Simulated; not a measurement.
## NbN

Level of theory: DFT, PBE with spin–orbit coupling, two-component spinors; plane waves to 420 eV with PAW datasets, Γ-centred 14×14×6 mesh, 0.05 eV Gaussian smearing. The datasets are the program's generated set soft_2.

```
CELL_PARAMETERS angstrom
2.98306 0.00000 0.00000
-1.49153 2.58340 0.00000
0.00000 0.00000 5.56997
ATOMIC_POSITIONS crystal
Nb 0.33333 0.66667 0.25000
Nb 0.66667 0.33333 0.75000
N 0.00000 0.00000 0.00000
N 0.00000 0.00000 0.50000
```

The chain of runs began from a cell as deposited in COD, expanded in volume.

Magnetic state: non-magnetic, site spin moments none.

The cell has space group P6_3/mmc (read at 0.01 Å). In it the stress is 0.00, 0.00, 0.01, 0.00, 0.00, 0.00 GPa and the largest force component 0.000 eV/Å. Each change below starts from this cell, without further relaxation. Stress is in GPa, positive in compression, in the order xx, yy, zz, yz, xz, xy; energies are counted from the cell above and are free energies with the smearing's entropy, which match forces and stress in a metal.

Task: One atom was moved along a Cartesian axis, and these forces appeared. Which atom, and about how far?
```
atom  Fx (eV/Å)     Fy      Fz
 Nb1      0.000  0.000   0.377
 Nb2      0.000  0.000   0.437
  N3      0.000  0.000   0.111
  N4      0.000  0.000  -0.925
```

Result: Atom 4 (N) is moved by 0.05 Å along z; the energy changes by 23.1 meV per cell.

Task: What stress follows from an engineering strain of -2 % in xz, atoms carried along?

Result: 0.24, 0.09, 0.13, 0.00, 3.80, 0.00 GPa; the energy changes by 10.2 meV per cell.
The change of the stress over the strain gives a clamped-atom stiffness of about 190 GPa for this component.
In a harmonic crystal the energy would rise by V(½Cε² − σ₀ε), with σ₀ the stress of the unstrained cell, = 10.2 meV, which matches.

The starting moments died out; a magnetic state reached from other starts isn't excluded.

The displaced N sits on an inversion centre midway between the two Nb layers, so a purely harmonic response would push both Nb atoms equally. The larger force on Nb2, 0.437 against 0.377 eV/Å, shows the anharmonicity: the Nb–N contacts being shortened stiffen while those being stretched soften. The strong restoring force fits mixed ionic and covalent Nb 4d–N 2p bonding.

The same bonds probably account for much of the shear stiffness, since they run obliquely between the layers and xz shear must change their lengths as well as their angles. For this component the clamped-atom value of about 190 GPa is also the relaxed one to linear order, because the structure has no zone-centre optical mode of the symmetry needed to couple to xz strain. That wouldn't hold for shear within the basal plane, where the Nb sublattices can shift against each other. Positive curvature along these two distortions doesn't establish dynamical stability, which also depends on phonons away from the zone centre.

Time and hardware: 3 timed runs behind this (inputs of 4 atoms) needed 33 to 78 s of wall time each, on 4 threads of Arm Neoverse V2. Launch command: `dft run input.yaml --threads 4 --pin off --max-ram 7168MiB --backend cpu --events-out ev --progress --plain --runs-dir out`. The hosts were shared, so the times are rough. The program was a development build.
